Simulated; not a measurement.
# Two inputs for Ba₂MgB₆O₁₂

Cell: a refined structure from the COD, taken as it stands.

Space group R-3:H (No. 148); a = 7.0940, c = 16.7210 Å, γ = 120.00°.

| site | Wyckoff | site symmetry | x | y | z |
| --- | --- | --- | --- | --- | --- |
| Ba | 6c | 3. | 0.0000 | 0.0000 | 0.7882 |
| Mg | 3a | -3. | 0.0000 | 0.0000 | 0.0000 |
| B | 18f | 1 | 0.8310 | 0.0547 | 0.4116 |
| O10 | 18f | 1 | 0.9003 | 0.5708 | 0.4133 |
| O16 | 18f | 1 | 0.7850 | 0.8368 | 0.4114 |

One atom of each set is listed; the run and its k-mesh use a cell of 21 atoms with edges of 6.92, 6.92, 6.92 Å.

Reference run. All values are calculated (DFT, PBE, plane waves and PAW, scalar-relativistic, 420 eV cutoff, Γ-centred 4×4×4 k-points, Fermi–Dirac smearing 0.02 eV), not measured.

Q: The input is changed as follows: `basis.ecutwfc`: not typed → 450 eV; `scf.n_extra_bands`: not typed → 8; `hamiltonian.dispersion`: not typed → d3bj. What happens to V_zz (10²¹ V/m²) and η?

A: 

| site | V_zz reference | η reference | V_zz changed | η changed |
| --- | --- | --- | --- | --- |
| Ba | 7.00 | 0.00 | 6.99 | 0.00 |
| Mg | -0.69 | 0.00 | -0.69 | 0.00 |
| B | 2.43 | 0.67 | 2.43 | 0.67 |
| O10 | -6.23 | 0.33 | -6.24 | 0.33 |
| O16 | 7.77 | 0.47 | 7.79 | 0.47 |

No V_zz moves by more than 0.02. In per cent, |V_zz| changes by 0 on Ba, +1 on Mg, 0 on B, 0 on O (all sites that start above 0.5). The dispersion term itself leaves the density as it is. SCF iterations: 7 and 7.

On the reference run: Without spin–orbit coupling (the program notes it for Ba) the gradients can shift by some per cent, and by up to a factor of two, as the program warns.

Cost: of two timed runs behind this (inputs of 21 atoms), the shorter needed 22 s of wall time and the longer 26 s, on one thread of Arm Neoverse V2. Launch command: `dft run input.yaml --threads 1 --pin off --max-ram 2560MiB --backend cpu --events-out ev --progress --plain --runs-dir out`. The hosts were shared, so the times are rough. The program was a development build.
